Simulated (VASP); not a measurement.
Crystal: TiNbB2.

```
Ti Nb B
1.0
     3.10046    0.00000    0.00000
     0.00000    1.64839    4.33210
     0.00000   -1.64839    4.33210
Ti Nb B
1 1 2
Direct
  0.00000 0.14451 0.14451
  0.50000 0.85360 0.85360
  0.50000 0.55841 0.55841
  0.00000 0.44347 0.44347
```

The cell comes from a database or a generator and needn't be the stable form of this composition.

- Program: VASP 6.6.1
- Task: relaxation of cell and atoms
- Functional: LDA
- Potentials or basis: VASP PAW LDA potentials, release 64 (Ti_sv, Nb_sv, B)
- Cutoff: 600 eV
- k mesh: 6 × 6 × 6
- Occupations: gaussian, width 0.1 eV
- Spin: no spin polarisation

At the start: pressure -10.8 GPa; volume 11.07 Å³/atom.

How do energy, volume and symmetry change on relaxing?

Over 5 steps the energy falls by 17.2 meV/atom and the volume is 10.59 Å³/atom (-4.4 %); space group Amm2 (No. 38, to 0.05 Å).

Step by step:
| step | energy change (eV) | largest force (eV/Å) | pressure (GPa) | volume (Å³) |
| --- | --- | --- | --- | --- |
| 1 | 0.0000 | 0.2027 | -10.78 | 44.28 |
| 2 | 0.0921 | 0.5969 | 19.75 | 39.68 |
| 3 | -0.0678 | 0.0857 | -0.25 | 42.40 |
| 4 | -0.0678 | 0.0896 | 0.01 | 42.36 |
| 5 | -0.0686 | 0.0272 | -0.01 | 42.34 |

Final structure:
```
CELL_PARAMETERS angstrom
3.06640 0.00000 0.00000
0.00000 1.61896 4.26461
0.00000 -1.61896 4.26461
ATOMIC_POSITIONS crystal
Ti 0.00000 0.14424 0.14424
Nb 0.50000 0.85368 0.85368
B 0.50000 0.55868 0.55868
B 0.00000 0.44341 0.44341
```

Cost: the LDA cell relaxation behind this (4 atoms in its input) took 4.8 min on one MPI rank of AMD EPYC 7R13 (Zen 3). The command was `mpirun -np 1 vasp_std > vasp.out`. The host was shared, so the time is rough.
